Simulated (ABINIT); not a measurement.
CuO:

```
CELL_PARAMETERS angstrom
1.99097 -2.15355 0.00000
1.99097 2.15355 0.00000
0.00000 0.00000 5.15593
ATOMIC_POSITIONS crystal
Cu 0.50000 0.00000 0.00000
Cu 0.00000 0.50000 0.50000
O 0.50000 0.50000 0.25000
O 0.50000 0.50000 0.75000
```

Measurements of this composition are mostly on another form, of space group No. 15.

- Program: ABINIT 10.8.3 (patched build)
- Task: single point
- Functional: PBE
- Potentials or basis: JTH PAW PBE v2.0
- Cutoff: 707 eV
- k mesh: 9 × 9 × 5
- Occupations: fermi-dirac, width 0.05 eV
- Spin: no spin polarisation

On this cell: pressure 1.2 GPa; largest force under 0.003 eV/Å; band gap on the k mesh none (metal or under the smearing width).

The same run follows on a disturbed copy (atoms moved at random, drawn with an rms of 0.05 Å):

```xyz
4
Lattice="1.9910 -2.1536 0.0000 1.9910 2.1536 0.0000 0.0000 0.0000 5.1559" Properties=species:S:1:pos:R:3 pbc="T T T"
Cu    0.9825   -1.0968   -0.0160
Cu    0.9693    1.0564    2.5449
O     1.9939    0.0278    1.2999
O     2.0088   -0.0174    3.8223
```

Problem. What does the disturbed cell give?

Solution. The energy (extrapolated to zero smearing) moves by +7.5 meV/atom; pressure 1.5 GPa; largest force 0.641 eV/Å; band gap on the k mesh none (metal or under the smearing width).

Forces on the atoms (eV/Å):
```
Cu   0.289  0.312 -0.096
Cu   0.192  0.075  0.261
O   -0.183 -0.313 -0.528
O   -0.298 -0.073  0.363
```

Stress tensor (GPa, compression positive):
```
 2.01 -0.95 -0.95
-0.95  0.99  0.41
-0.95  0.41  1.50
```

Caveats: the run has no spin polarisation; semilocal functionals often make such compounds metallic where correlation or magnetic order opens a gap, which also shifts bond lengths.

Timing: of two timed runs behind this (PBE single point; inputs of 4 atoms), the shorter needed 55 s of wall time and the longer 2.7 min, on 4 MPI ranks of Arm Neoverse V1. Launch command: `mpirun --bind-to none -np 4 abinit run.abi > log 2>&1`. The hosts were shared with other jobs.
